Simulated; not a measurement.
**NbRu: enthalpy against pressure**

NbRu, Pm-3m, a = 3.139 Å. The structure is a COD entry; whether it is the stable form wasn't checked. The program: PBEsol, PAW, 420 eV, Γ-centred 14×14×14 mesh on 2 atoms, Gaussian smearing 0.10 eV; no spin polarisation. Cell and atoms are relaxed at each pressure, and no other structure is tried, so the rows at high pressure may lie past a change of phase. y is the enthalpy over the state at zero pressure; there V0 = 15.468 Å³/atom. The pressures are the targets, met within 0.02 GPa.

```tsv
P (GPa)	y (eV/atom)
-3.0	-0.2913
0.0	0.0000
3.0	0.2878
8.0	0.7605
15.0	1.4087
30.0	?
60.0	5.2874
```

Question: Fit y = c1 P + c2 P² + c3 P³ to the other rows, say what c1 and c2 mean, and predict the missing value.

Answer: Least squares on the rows shown. y = 0.096498 P − 0.00018350 P² + 7.3206×10⁻⁷ P³. Since dH/dP = V, c1 is V0: 0.096498 eV/GPa × 160.2 = 15.459 Å³ against 15.468; c2 = −V0/(2B0) gives B0 = 263 GPa, where a Birch–Murnaghan fit to the volumes of the same runs (not shown) gives 253 GPa. At P = 30.0 the fit asked for gives 2.7496 eV/atom. The run gave 2.7518 eV/atom, so the fit is 0.0022 eV/atom too low, 0.039 % of the span of the series, against an rms of 0.00009 eV/atom on the fitted rows. With a term in P⁴ added, a fit to the same known rows predicts 2.7527 eV/atom, a smaller miss on the other side.

Run times: 7 of the runs behind this (inputs of 2 atoms) needed 15 to 51 s of wall time each (median 17 s), on one thread of Arm Neoverse V1 or Intel Xeon at 2.5 GHz (Skylake/Cascade Lake). For example: PBEsol cell relaxation, 51 s. The hosts were shared, so the times are rough. The program was a development build.
